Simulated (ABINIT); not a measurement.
The system is TiAu.

```
Au Ti
1.0
     2.98648    0.00000    0.00000
    -1.49324    2.58636    0.00000
     0.00000    0.00000    4.55402
Au Ti
1 1
Direct
  0.33333 0.66667 0.50000
  0.00000 0.00000 0.00000
```

Measurements of this composition are mostly on another form, of space group No. 51.

Base run:

| Item | Value |
| --- | --- |
| Program | ABINIT 10.8.3 (patched build) |
| Functional | r2SCAN |
| Potentials or basis | JTH PAW PBE v2.0 |
| Cutoff | 653 eV |
| k mesh | 10 × 10 × 6 |
| Occupations | fermi-dirac, width 0.05 eV |
| Spin | no spin polarisation |

Its results: band gap on the k mesh none (metal or under the smearing width); pressure -1.0 GPa.

**Question.** After a change of settings the same cell gave: band gap on the k mesh none (metal or under the smearing width); pressure -11.0 GPa. Which change was it?
A. functional from r2SCAN to WC
B. functional from r2SCAN to LDA
C. functional from r2SCAN to PBEsol
D. functional from r2SCAN to BLYP

**Answer.** B.

Caveats: the PAW data sets were made with another functional, which shifts forces and pressure a little.

The runs don't all hold the same shells in valence.

Runs at the PBE level aren't shown here.

Timing: 11 timed runs behind this (inputs of 2 atoms) took 80 s to 3.6 min of wall time each (median 90 s), on one thread of Arm Neoverse V1 or Arm Neoverse V2. Of these: WC single point, 86 s; r2SCAN single point, 3.6 min. Launch command: `abinit run.abi > log 2>&1`. This isn't a like-for-like benchmark. The hosts were shared with other jobs, which can slow a run.
